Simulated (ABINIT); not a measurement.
A run of ABINIT 10.8.3 (patched build):

File run.abi:

```
# Datasets
ndtset 3

# Pseudopotentials
pp_dirpath "./"
pseudos "Sr.upf, C.upf"

# Structure
acell 3*1.0 Angstrom
rprim
    -2.0571500000     2.0571500000     3.3830000000
     2.0571500000    -2.0571500000     3.3830000000
     2.0571500000     2.0571500000    -3.3830000000
ntypat 2
znucl 38 6
natom 3
typat 1 2 2
xred
            0.0            0.0            0.0
   0.5880000000   0.5880000000            0.0
   0.4120000000   0.4120000000            0.0

# Plane-wave basis
ecut 31.0

# Exchange and correlation
ixc 11

# Bands and occupations
occopt 1

# SCF cycle
nstep 80
diemac 6.0

# Output
iomode 3
prteig 0
prtebands 0

# Dataset 1: ground state
kptopt1 1
ngkpt1 6 6 6
nshiftk1 1
shiftk1 0.0 0.0 0.0
nband1 9
tolvrs1 1.0e-14
prtden1 1
prtwf1 0

# Datasets 2 and 3: the band edges
kptopt2 0
nkpt2 2
kpt2
  -0.4285714300 -0.4285714300 0.4285714300
  -0.4285714300 0.4285714300 0.0
istwfk2 2*1
nband2 14
getden2 1
kptopt3 0
nkpt3 2
kpt3
  -0.4285714300 -0.4285714300 0.4285714300
  -0.4285714300 0.4285714300 0.0
istwfk3 2*1
nband3 14
getden3 1

# Dataset 2: bands at fixed density
iscf2 -2
nbdbuf2 2
tolwfr2 1.0e-20
nstep2 200

# Dataset 3: effective masses
iscf3 -3
getwfk3 2
rfelfd3 2
rfdir3 1 1 1
nqpt3 1
qpt3 0.0 0.0 0.0
tolwfr3 1.0e-20
nbdbuf3 2
nstep3 200
efmas3 1
efmas_bands3 9 9 10 10
efmas_calc_dirs3 1
efmas_n_dirs3 5
efmas_dirs3
  1 0 0
  0 1 0
  0 0 1
  1 1 0
  1 1 1
efmas_ntheta3 40
prtwf3 0
prtden3 0
prtpot3 0
```

Potentials or basis: PseudoDojo NC SR PBE v0.4.1 standard.

Launch:

```bash
$ abinit run.abi > log 2>&1
```

Hardware: 1 thread of Arm Neoverse V1, with other jobs on the host.

**Question.** Estimate the wall time of this run.

**Answer.** Wall time 60 s on 1 thread of Arm Neoverse V1 (shared host), peak memory 0.22 GiB. Counts: scf iterations 89, mpi ranks 1, k points 30, bands 9, plane waves 3206.
